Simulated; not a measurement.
**ZnO with Rb replacing Zn: Gradients around a point defect**

Defect: Rb replacing Zn, cell charge -1, 32 atoms; a supercell of ZnO (wurtzite type, P6_3mc) built from an entry of the Crystallography Open Database (COD), with the ions relaxed around the defect (PBE).

Space group P3m1 (No. 156); a = 6.4986, c = 10.4114 Å, γ = 120.00°.

```csv
site,Wyckoff,site symmetry,x,y,z
Rb,1a,3m.,0.0000,0.0000,0.2855
Zn2,1a,3m.,0.0000,0.0000,0.7320
Zn3,3d,.m.,0.0107,0.5054,0.2393
Zn4,3d,.m.,0.9884,0.4942,0.7518
Zn9,3d,.m.,0.1654,0.8346,0.9876
Zn10,3d,.m.,0.1743,0.8257,0.5121
Zn15,1c,3m.,0.6667,0.3333,0.0083
Zn16,1c,3m.,0.6667,0.3333,0.4861
O17,3d,.m.,0.1835,0.8165,0.1689
O18,3d,.m.,0.1754,0.8246,0.7002
O23,1c,3m.,0.6667,0.3333,0.1988
O24,1c,3m.,0.6667,0.3333,0.6769
O25,1a,3m.,0.0000,0.0000,0.5228
O26,1a,3m.,0.0000,0.0000,0.9251
O27,3d,.m.,0.0058,0.5029,0.4351
O28,3d,.m.,0.9885,0.4943,0.9373
```

One atom of each set is listed.

The numbers come from a DFT calculation (PBE, plane waves and PAW, scalar-relativistic, 420 eV cutoff, Γ-centred 3×3×2 k-points, Fermi–Dirac smearing 0.01 eV, cell charge -1).

Conventions: |V_zz| ≥ |V_yy| ≥ |V_xx|, η = (V_xx − V_yy)/V_zz, C_Q = eQV_zz/h.

Moments used: Q(85Rb) = 276.0 mb; Q(17O) = -25.58 mb; Q(67Zn) = 122.0 mb.

The last gradient column comes from a run on the pure host: its own cell of 4 atoms at the same lattice, PBE, 12×12×7 k-points, ions relaxed with PBE. Small differences can come from the two k-meshes. Its pressure is 5 GPa.

(1) What gradients do the nuclei at and around the defect feel?

## Answers

(1) The run is not spin-polarised.

```csv
site,atoms alike,distance (Å),to the next image (Å),V_zz (10²¹ V/m²),η,C_Q (MHz),V_zz (η) in the pure host
Rb,1,0.00,6.50,-9.15,0.00,-61.1,Zn 0.52 (0.00)
O17,3,2.40,4.97,-9.24,0.07,5.71,-0.27 (0.00)
O25,1,2.47,6.95,-6.99,0.00,4.32,-0.27 (0.00)
Zn10,3,3.07,5.44,-3.94,0.46,-11.6,0.52 (0.00)
Zn3,3,3.29,3.29,5.66,0.12,16.7,0.52 (0.00)
O27,3,3.60,3.60,-1.22,0.67,0.757,-0.27 (0.00)
O24,1,5.54,5.54,0.38,0.00,-0.233,-0.27 (0.00)
Zn4,3,5.84,5.84,0.72,0.92,2.12,0.52 (0.00)
```

The nearest sites are listed, then the nearest (where missing) and the farthest of each element: 8 of 16 sites, with |V_zz| up to 3.29 on the others.

Against the pure host, among the host's own atoms, the gradient tensor moves most on O17 at 2.40 Å, by 9.32 along its most changed direction (V_zz from -0.27 to -9.24, now along another axis); on Zn4, the farthest listed (5.84 Å), it moves by 1.19. On O17, Zn10 and Zn4 the largest value lies along another axis than in the host, so the two V_zz can't be compared directly. On O24 the defect's part outweighs the host's, and V_zz turns sign along the same axis.

The impurity has 4 O at 2.40–2.47 Å.

The defect repeats with the cell of 32 atoms, so it feels its images. Zn3, O27, O24 and Zn4 lie about as near to a second image as to the first, so V_zz and η there (zeros too) aren't those beside a lone defect. The relaxation keeps the site symmetry 3m of the start, so the impurity can move only along its axis; a start off the site could end lower. A uniform background compensates the cell's charge. Without spin–orbit coupling (the program notes it for Rb) the gradients can shift by some per cent, and by up to a factor of two as the program warns. With a gap of 0.7 eV on this mesh, small gradients can still move by 0.1 × 10²¹ V/m² or more as the k-mesh gets denser. The cell keeps the host's lattice, and with the defect in it the PBE pressure is 10 GPa (in a charged cell this depends on the convention for the mean potential). Where η is near 1 the sign of V_zz means little.

The relaxation (9 steps) took 3.8 min of wall time (3.7 min of CPU time) and 1 GiB at its peak, on 1 thread of Intel Xeon Platinum 8488C (Sapphire Rapids) (x86_64; 16 cores open to the job, memory cap 3.0 GiB, no GPU), a shared host with a load of 0.1 a core.
